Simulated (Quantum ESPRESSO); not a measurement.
A run of Quantum ESPRESSO 7.5 is set up as follows.

File pw.in:

```
&CONTROL
  calculation = 'scf'
  prefix = 'pwscf'
  outdir = './tmp'
  pseudo_dir = './pseudo'
  tprnfor = .true.
  disk_io = 'nowf'
/
&SYSTEM
  ibrav = 0
  nat = 1
  ntyp = 1
  ecutwfc = 65
  nbnd = 19
  input_dft = 'pbe0'
  occupations = 'smearing'
  smearing = 'fd'
  degauss = 0.00367493
  nqx1 = 5
  nqx2 = 5
  nqx3 = 5
  ecutfock = 130
/
&ELECTRONS
  conv_thr = 1d-07
  electron_maxstep = 120
  mixing_beta = 0.5
  adaptive_thr = .true.
/
ATOMIC_SPECIES
Hf   178.4900 Hf_ONCV_PBE-1.2.upf
CELL_PARAMETERS angstrom
  -1.8050000000    1.8050000000    1.8050000000
   1.8050000000   -1.8050000000    1.8050000000
   1.8050000000    1.8050000000   -1.8050000000
ATOMIC_POSITIONS crystal
Hf     0.0000000000    0.0000000000    0.0000000000
K_POINTS automatic
5 5 5 0 0 0
```

Potentials or basis: SG15 PBE 1.2.

Command:

```console
$ OMP_NUM_THREADS=1 mpirun -n 2 pw.x -nk 2 -in pw.in > pw.out
```

(1) Predict the band gap on the k mesh.

Answers

(1) none (metal or under the smearing width).

Caveat: the k mesh is coarse (spacing up to 0.49 Å⁻¹), so the values aren't converged, least of all with exact exchange.

Time and hardware: the PBE0 single point behind this took 5.6 min (wall time) on 2 MPI ranks of Arm Neoverse V2. The host was shared with other jobs.
